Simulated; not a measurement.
HfW$_{2}$: hydrostatic pressure series

Method: DFT r2SCAN, scalar-relativistic, plane waves, PAW. Run with 500 eV cutoff, 8×8×8 k-mesh, Gaussian smearing of 0.10 eV, no spin polarisation.

Starting point, cell and atoms relaxed:

```xyz
6
Lattice="0.0000 3.7930 3.7930 3.7930 0.0000 3.7930 3.7930 3.7930 0.0000" Properties=species:S:1:pos:R:3 pbc="T T T"
Hf    3.7930    3.7930    3.7930
Hf    5.6895    5.6895    5.6895
W     0.9482    0.9482    0.9482
W     0.9482    2.8447    2.8447
W     2.8447    2.8447    0.9482
W     2.8447    0.9482    2.8447
```

Cell and atoms are relaxed at each pressure within the symmetry of the start, at zero temperature, so transitions that lower the symmetry aren't seen. The k-mesh given is that at zero pressure and may differ at others. a, b and c are the lengths of the cell vectors above.

Spin–orbit coupling is left out, which can shift energies with elements as heavy as these.

```
P (GPa) V (Å³/atom) V/V0  a (Å) b (Å) c (Å)
     -3        18.43  1.013  5.388  5.388  5.388
      0        18.19  1.000  5.364  5.364  5.364
      3        17.96  0.987  5.341  5.341  5.341
      8        17.60  0.968  5.306  5.306  5.306
     15        17.15  0.943  5.260  5.260  5.260
     30        16.34  0.899  5.176  5.176  5.176
     60        15.15  0.833  5.047  5.047  5.047
```

Q: What bulk modulus and pressure derivative fit these points?

A: A third-order Birch–Murnaghan fit gives B0 = 227 GPa and B0' = 4.0.

Run times: 7 of the runs behind this (inputs of 6 atoms) took 25 s to 2.3 min of wall time each (median 39 s), on one thread of AMD EPYC 9R45 (Zen 5) or Arm Neoverse V1. Among them: r2SCAN cell relaxation, 2.3 min. Launch command: `dft run input.yaml --threads 1 --pin off --max-ram 2560MiB --backend cpu --events-out ev --progress --plain --runs-dir out`. The hosts were shared with other jobs. The program was a development build.
